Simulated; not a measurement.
# WO2 at several levels of theory

Method: DFT PBE, scalar-relativistic, plane waves. The atoms stay where they are, in a cell that isn't relaxed at these levels; pressure is positive in compression. Spin–orbit coupling is left out, which matters for the gaps of heavy elements.

```yaml
crystal:
  lattice:
    - [3.21256, 0.00000, 0.00000]
    - [0.00000, 4.83701, 0.00000]
    - [-3.17788, 0.00000, 4.80445]
  atoms:
    - { symbol: W, position: [0.00000, 0.50000, 0.00000] }
    - { symbol: W, position: [0.00000, 0.00000, 0.50000] }
    - { symbol: O, position: [0.70766, 0.69774, 0.20405] }
    - { symbol: O, position: [0.29234, 0.19774, 0.29595] }
    - { symbol: O, position: [0.29234, 0.30226, 0.79595] }
    - { symbol: O, position: [0.70766, 0.80226, 0.70405] }
```

```
Γ-centred k-mesh : 14×8×8
occupation rule  : Gaussian smearing, 0.1 eV
spin treatment   : unpolarised
```

```csv
set of potentials,cutoff (eV),gap on mesh (eV),P (GPa),largest force (eV/Å)
PAW (default set),420,metal,-18.8,0.272
PAW (harder set),930,metal,-18.6,0.272
norm-conserving potentials,1240,metal,-18.6,0.268
```

Cost: 3 runs of about 6.8 core-minutes in all, on Intel Xeon Processor @ 2.70GHz (shared hosts).